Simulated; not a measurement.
Crystal: CdF2.

```
CELL_PARAMETERS angstrom
0.00000 2.69400 2.69400
2.69400 0.00000 2.69400
2.69400 2.69400 0.00000
ATOMIC_POSITIONS crystal
Cd 0.00000 0.00000 0.00000
F 0.75000 0.75000 0.75000
F 0.25000 0.25000 0.25000
```

Base run:

- Program: an electronic-structure code
- Functional: PBE
- Potentials or basis: all-electron LAPW, scalar-relativistic
- Cutoff: 293 eV (chosen from the basis error)
- Basis error allowed: 0.002 eV/atom
- k mesh: 9 × 9 × 9
- Occupations: fermi-dirac, width 0.05 eV
- Spin: no spin polarisation

Its results: band gap on the k mesh 3.12 eV, indirect (least direct gap 3.60 eV); pressure 5.4 GPa.

**Question.** After a change of settings the same cell gave: band gap on the k mesh 2.96 eV, indirect (least direct gap 3.42 eV); pressure -0.2 GPa. Which change was it?
A. functional from PBE to r2SCAN
B. functional from PBE to LDA
C. functional from PBE to PBEsol

**Answer.** C.

PBEsol binds more tightly than PBE, so the same cell stands under less pressure.

Wall time of the runs with 3 atoms in the input: LDA band structure, 8.1 s; PBEsol band structure, 8.6 s; r2SCAN band structure, 9.6 s; PBE band structure, 9.7 s. They ran on 2 threads of Arm Neoverse V2. This isn't a like-for-like benchmark. The hosts were shared with other jobs. The program was a development build.
